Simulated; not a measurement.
Ag, fcc: geometry optimisation

Level of theory: DFT, PBEsol, plane waves (420 eV) with PAW, scalar-relativistic. (PAW data from PBE, frozen cores regenerated.)

k-point mesh 13×13×13, Fermi-Dirac smearing 0.1 eV, no spin polarisation. Cell and atoms relax.

Starting structure:

```yaml
crystal:
  lattice:
    - [0.00000, 2.04310, 2.04310]
    - [2.04310, 0.00000, 2.04310]
    - [2.04310, 2.04310, 0.00000]
  atoms:
    - { symbol: Ag, position: [0.00000, 0.00000, 0.00000] }
```

Task: What cell does the relaxation end in?

Result: Fm-3m with a = 4.052 Å; 16.64 Å³ per atom against 17.06 at the start (-2.5 %).

Task: How much energy does the relaxation gain?

Result: 3.7 meV per atom.

Cost: a run of the PBEsol relaxation behind this took 2.3 s of wall time on 4 threads (processor not recorded). The program was a development build.
